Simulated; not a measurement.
# HfOs (Pm-3m): convergence with k mesh

Aim: find how far k mesh must go before the results for HfOs settle, at LDA. This setting moves, with any that are tied to it; all else stays.

Program: an electronic-structure code. These are calculated values, not measurements. Logs are shortened: lines on timing, memory, paths and dates and some standing lists are left out, and cuts for length are marked.

### Step 1. Starting point

The structure is cubic, space group Pm-3m (No. 221). The conventional cell has a = 3.239 Å, b = 3.239 Å, c = 3.239 Å, α = 90.00°, β = 90.00°, γ = 90.00°. Os (site symmetry m-3m) is surrounded by 8 Hf at 2.81 Å. Around Hf (site symmetry m-3m) lie 8 Os at 2.81 Å.

### Step 2. With k mesh 3 × 3 × 3

Contents of input.yaml:

```yaml
crystal:
  lattice:
    - [3.239, 0.0, 0.0]
    - [0.0, 3.239, 0.0]
    - [0.0, 0.0, 3.239]
  atoms:
    - { symbol: Os, position: [0.5, 0.5, 0.5] }
    - { symbol: Hf, position: [0.0, 0.0, 0.0] }
hamiltonian:
  xc: lda
  pseudopotentials: { kind: paw }
kpoints:
  mp_grid: { grid: [3, 3, 3] }
scf:
  occupations: { method: fermi_dirac, width: 0.1 }
output:
  forces: true
  stress: true
  eigenvalues: true
```

Potentials or basis: built-in PAW.

Launch:

```sh
$ dft run input.yaml --threads 2 --pin off --max-ram 5632MiB --backend cpu --events-out ev --progress --plain --runs-dir out
```

It took 1.2 s on 2 threads of Intel Xeon at 2.50GHz (Skylake/Cascade Lake), shared host; peak memory 0.31 GiB.

What came out:

```
Free energy            : -26596.8557 eV
Pressure               : -8.3 GPa
Band gap on the k mesh : 0.74 eV, direct
```

### Step 3. With k mesh 4 × 4 × 4

Edit input.yaml of step 2 so:

```diff
@@ -12,3 +12,3 @@
 kpoints:
-  mp_grid: { grid: [3, 3, 3] }
+  mp_grid: { grid: [4, 4, 4] }
 scf:
```

Potentials or basis: built-in PAW.

Launch:

```sh
$ dft run input.yaml --threads 2 --pin off --max-ram 5632MiB --backend cpu --events-out ev --progress --plain --runs-dir out
```

Wall time 1.4 s (2 threads of Intel Xeon at 2.50GHz (Skylake/Cascade Lake), shared host); peak memory 0.31 GiB.

What came out:

```yaml
Free_energy: -26596.4852 eV
Pressure: -7.9 GPa
Band_gap_on_the_k_mesh: none (metal or under the smearing width)
```

### Step 4. With k mesh 5 × 5 × 5

Edit input.yaml of step 3 so:

```diff
@@ -12,3 +12,3 @@
 kpoints:
-  mp_grid: { grid: [4, 4, 4] }
+  mp_grid: { grid: [5, 5, 5] }
 scf:
```

Launch:

```sh
$ dft run input.yaml --threads 2 --pin off --max-ram 5632MiB --backend cpu --events-out ev --progress --plain --runs-dir out
```

Run time: 1.5 s. Hardware: 2 threads of Intel Xeon at 2.50GHz (Skylake/Cascade Lake), shared host; peak memory 0.31 GiB.

What came out:

| Item | Value |
| --- | --- |
| Free energy | -26596.6941 eV |
| Pressure | -8.3 GPa |

### Step 5. With k mesh 6 × 6 × 6

Edit input.yaml of step 4 so:

```diff
@@ -12,3 +12,3 @@
 kpoints:
-  mp_grid: { grid: [5, 5, 5] }
+  mp_grid: { grid: [6, 6, 6] }
 scf:
```

Launch:

```sh
$ dft run input.yaml --threads 2 --pin off --max-ram 5632MiB --backend cpu --events-out ev --progress --plain --runs-dir out
```

Wall time 2 s (2 threads of Intel Xeon at 2.50GHz (Skylake/Cascade Lake), shared host); peak memory 0.32 GiB.

What came out:

| Item | Value |
| --- | --- |
| Free energy | -26596.5898 eV |
| Pressure | -8.1 GPa |
| Band gap on the k mesh | none (metal or under the smearing width) |

### Step 6. With k mesh 7 × 7 × 7

Edit input.yaml of step 5 so:

```diff
@@ -12,3 +12,3 @@
 kpoints:
-  mp_grid: { grid: [6, 6, 6] }
+  mp_grid: { grid: [7, 7, 7] }
 scf:
```

Potentials or basis: built-in PAW.

Launch:

```sh
$ dft run input.yaml --threads 2 --pin off --max-ram 5632MiB --backend cpu --events-out ev --progress --plain --runs-dir out
```

Wall time 2.2 s (2 threads of Intel Xeon at 2.50GHz (Skylake/Cascade Lake), shared host); peak memory 0.32 GiB.

Results (log left out):

| Property | Result |
| --- | --- |
| Free energy | -26596.6546 eV |
| Pressure | -8.1 GPa |
| Band gap on the k mesh | none (metal or under the smearing width) |

### Step 7. With k mesh 9 × 9 × 9

Edit input.yaml of step 6 so:

```diff
@@ -12,3 +12,3 @@
 kpoints:
-  mp_grid: { grid: [7, 7, 7] }
+  mp_grid: { grid: [9, 9, 9] }
 scf:
```

Launch:

```sh
$ dft run input.yaml --threads 2 --pin off --max-ram 5632MiB --backend cpu --events-out ev --progress --plain --runs-dir out
```

Run time: 2.9 s. Hardware: 2 threads of Intel Xeon at 2.50GHz (Skylake/Cascade Lake), shared host; peak memory 0.34 GiB.

Results (log left out):

```
Free energy            : -26596.6399 eV
Pressure               : -8.2 GPa
Band gap on the k mesh : none (metal or under the smearing width)
```

### Step 8. With k mesh 11 × 11 × 11

Edit input.yaml of step 7 so:

```diff
@@ -12,3 +12,3 @@
 kpoints:
-  mp_grid: { grid: [9, 9, 9] }
+  mp_grid: { grid: [11, 11, 11] }
 scf:
```

Launch:

```sh
$ dft run input.yaml --threads 2 --pin off --max-ram 5632MiB --backend cpu --events-out ev --progress --plain --runs-dir out
```

Run time: 3.9 s. Hardware: 2 threads of Intel Xeon at 2.50GHz (Skylake/Cascade Lake), shared host; peak memory 0.36 GiB.

Results (log left out):

- Free energy: -26596.6405 eV
- Pressure: -8.4 GPa
- Band gap on the k mesh: none (metal or under the smearing width)

### Step 9. With k mesh 13 × 13 × 13

Edit input.yaml of step 8 so:

```diff
@@ -12,3 +12,3 @@
 kpoints:
-  mp_grid: { grid: [11, 11, 11] }
+  mp_grid: { grid: [13, 13, 13] }
 scf:
```

Potentials or basis: built-in PAW.

Launch:

```sh
$ dft run input.yaml --threads 2 --pin off --max-ram 5632MiB --backend cpu --events-out ev --progress --plain --runs-dir out
```

Log:

```text
Warning: RAYON_NUM_THREADS=2 ignored (pool sized by the plan → 2); use --threads N
Engine: dft, x86_64-unknown-linux-gnu
Pseudopotentials: kind: paw
Pseudopotential: Os, paw, valence charge 16, recommended cutoff 420 eV (normal), Os.paw
Pseudopotential: Hf, paw, valence charge 26, recommended cutoff 420 eV (normal), Hf.paw
Functional definition: SPW92
  exchange = slater_x
  correlation = pw_c
Crystal: 2 atoms, lattice volume = 33.981 Å³
Basis set: ecut = 420 eV, 691 PW (Γ)
Bands: 26, of which v1, the nominal top of the filled ones, is band 21 counted from 1 (20 counted from 0)
Symmetry: 48 space group operations
Space group: Pm-3m (ITA 221), of the structure as read, at distance tolerance 3.2e-5 Å
k-points: 84 of 2197
Non-local potential: Os, projectors of the file, l = 0: 3, l = 1: 2, l = 2: 2, l = 3: 1
Non-local potential: Hf, projectors of the file, l = 0: 3, l = 1: 2, l = 2: 2, l = 3: 3
PAW form: soft (Blöchl's): semilocal exchange-correlation on the pseudo side does not see the compensation charge
PAW frozen core: Os, regenerated for the run's functional, and the local potential with it (the file was generated under x = pbe(κ = 0.804, μ = 0.2195149727645171), c = pbe(β = 0.06672455060314922))
PAW frozen core: Hf, regenerated for the run's functional, and the local potential with it (the file was generated under x = pbe(κ = 0.804, μ = 0.2195149727645171), c = pbe(β = 0.06672455060314922))
PAW one-centre angular grid: Os, 590 points (default); XC on 64 Gauss nodes
PAW one-centre angular grid: Hf, 590 points (default); XC on 64 Gauss nodes
Initial density: superposition of atomic densities (neutral atoms: chi_scale 0, normalization atom), corrected by the library's trained network
Initial wavefunctions: pseudopotential atomic-orbital guess
Functional: x = slater, c = lda
SCF iter   1: F=—  HF=-26596.647882 eV  |F-HF|=—  |Δ(HF+E_count)|=         —  Δρ=7.73e-3  dr2=3.53e-2  ethr=1.77e-3  ⟨swp⟩=4.7  Hψ=7779  notcnv=0
preconditioner: auto → Kerker (q_TF=auto, 2.826 Å⁻¹)  [metal: Δε(μ)=0.094 eV  Ē_g=15.161 eV  σ=0.100 eV  W_gap=0.23  n_scr=18 (ndim 8)  ℏωp=36.0 eV  f_vac=0.000  D(μ)=0.40/eV (n_scr^D=0)]
SCF iter   2: F=—  HF=-26596.644645 eV  |F-HF|=—  |Δ(HF+E_count)|=   3.24e-3  Δρ=4.83e-3  dr2=1.36e-2  ethr=8.40e-5  ⟨swp⟩=1.0  Hψ=2856  notcnv=0
SCF iter   3: F=—  HF=-26596.643691 eV  |F-HF|=—  |Δ(HF+E_count)|=   9.54e-4  Δρ=1.76e-3  dr2=1.75e-3  ethr=3.23e-5  ⟨swp⟩=2.0  Hψ=2828  notcnv=0
SCF iter   4: F=—  HF=-26596.642001 eV  |F-HF|=—  |Δ(HF+E_count)|=   1.69e-3  Δρ=6.23e-4  dr2=1.14e-4  ethr=4.16e-6  ⟨swp⟩=2.0  Hψ=3794  notcnv=0
SCF iter   5: F=—  HF=-26596.641965 eV  |F-HF|=—  |Δ(HF+E_count)|=   3.59e-5  Δρ=2.19e-4  dr2=8.86e-6  ethr=2.72e-7  ⟨swp⟩=2.0  Hψ=3887  notcnv=0
SCF iter   6: F=—  HF=-26596.641958 eV  |F-HF|=—  |Δ(HF+E_count)|=   6.69e-6  Δρ=2.02e-5  dr2=7.02e-8  ethr=2.38e-10  ⟨swp⟩=4.3  Hψ=11309  notcnv=0
SCF iter   7: F=-26596.641958 eV  HF=-26596.641958 eV  |F-HF|=2.18e-8  |Δ(HF+E_count)|=  3.35e-10  Δρ=4.25e-6  dr2=3.23e-9  ethr=1.67e-10  ⟨swp⟩=4.1  Hψ=7339  notcnv=0
SCF 1 converged in 7 iterations: F = -26596.641958 eV  dr2 = 3.23e-9
SCF converged after 7 iterations
Free energy (F): -26596.641958 eV
Harris-Foulkes:  -26596.641958 eV  (|F-HF|=2.18e-8)
Internal energy: -26596.628831 eV  (E = F + TS)
E sigma→0 (E₀):  -26596.635395 eV
Entropy (-TS):   -0.013127 eV (-6.563 meV/atom)
Fermi energy:    23.396378 eV
--- Per-component energies (eV) ---
  E_band       = 30.473328
  E_kinetic    = 989.348411
  E_local      = -5628.888404  (includes V_loc(G=0)·N_el)
  E_nonlocal   = -1226.777396
  E_hartree    = 2626.310609
  E_xc         = -563.720222
  E_vxc        = -551.825339  (∫ρ·V_xc dr)
  E_paw        = -15434.582134  (= ΣΔE_a)
  E_vpaw       = 1195.994593  (= ΣTr[D̂ρ^β])
  E_aug_tail   = -0.000052  (compensation charges beyond the density's cutoff)
  E_ewald      = -7361.139620
  E_core_change = 2.819977  (= ΣΔE_core)
  E_smearing   = -0.013127  (= −TS)
  E_closure    = -0.000000  (closes the sum)
  Σ components = -26596.641958   (vs F -26596.641958, Δ=0.00e0)
--- Forces (eV/Å), atoms counted from 1 ---
  atom   1  Os     0.00000000    -0.00000000     0.00000000
  atom   2  Hf    -0.00000000    -0.00000000    -0.00000000
  max |Σ_I F_I| component: 2.60e-29 eV/Å
--- Stress (GPa, compression-positive) ---
       -8.473376      -0.000000       0.000000
        0.000000      -8.473376       0.000000
        0.000000       0.000000      -8.473376
  P = ⅓ Tr σ = -8.4734 GPa (-84.734 kbar)
--- Band table (eV; the first three rows and the last of 84) ---
  k-point 0: bands = ["-62.5411", "-38.3171", "-21.9018", "-21.9018", "-21.9018", "-6.8787", "-6.8787", "-6.8787", "11.7088", "11.7088", "11.7088", "11.7192", "11.7192", "11.7192", "11.7329", "14.4519", "18.1169", "18.1169", "21.8620", "21.8620", "21.8620", "25.8901", "25.8901", "29.4432", "29.4432", "29.4432"]
  k-point 1: bands = ["-62.5410", "-38.3163", "-21.9064", "-21.9011", "-21.9011", "-6.9032", "-6.8782", "-6.8782", "11.7070", "11.7095", "11.7095", "11.7165", "11.7195", "11.7195", "11.7318", "14.5891", "18.1817", "18.2195", "21.8444", "21.8444", "21.9058", "25.7089", "25.9474", "28.7192", "28.7192", "29.3339"]
  k-point 2: bands = ["-62.5405", "-38.3140", "-21.9191", "-21.8994", "-21.8994", "-6.9705", "-6.8768", "-6.8768", "11.7023", "11.7093", "11.7104", "11.7104", "11.7213", "11.7213", "11.7287", "14.9901", "18.3729", "18.5036", "21.8005", "21.8005", "22.0321", "25.2130", "26.0742", "27.5912", "27.5912", "29.0309"]
  k-point 83: bands = ["-62.5335", "-38.2704", "-21.9702", "-21.9699", "-21.9699", "-7.1969", "-7.1969", "-7.1950", "11.7014", "11.7026", "11.7026", "11.7027", "11.7360", "11.7360", "11.7362", "20.1217", "20.2713", "20.2713", "21.3391", "21.3869", "21.3869", "24.1040", "24.1040", "27.9428", "29.5106", "29.5106"]
```

It took 5.1 s on 2 threads of Intel Xeon at 2.50GHz (Skylake/Cascade Lake), shared host; peak memory 0.38 GiB.

What came out:

* Free energy: -26596.6420 eV
* Pressure: -8.5 GPa
* Band gap on the k mesh: none (metal or under the smearing width)

### Step 10. Summary

```csv
k mesh,"energy less the tightest run, at zero smearing (meV/atom)",pressure (GPa),gap on the mesh (eV),SCF cycles,CPU time (s),peak memory (GiB)
3 × 3 × 3,-107.60,-8.26,0.736,7,1.7,0.31
4 × 4 × 4,82.77,-7.89,0.000,7,2.1,0.31
5 × 5 × 5,-23.87,-8.33,-,6,2,0.31
6 × 6 × 6,27.93,-8.10,0.000,7,3,0.32
7 × 7 × 7,-7.22,-8.11,0.000,7,3.1,0.32
9 × 9 × 9,1.61,-8.24,0.000,7,4.3,0.34
11 × 11 × 11,0.83,-8.40,0.000,7,5.8,0.36
13 × 13 × 13,0.00,-8.47,0.000,7,8.3,0.38
```

Against the tightest run, the energy stays within 1 meV/atom from 11 × 11 × 11 on; the pressure stays within 0.1 GPa from 11 × 11 × 11 on; the gap on the mesh stays within 0.01 eV from 6 × 6 × 6 on. Meshes of other sizes hit other points, so gaps and Fermi surfaces needn't settle smoothly. The tightest run that finished is the yardstick and may itself not be fully converged.

Caveats: the PAW data sets come from PBE, with cores solved anew for the run's functional, which leaves a small shift of forces and pressure.
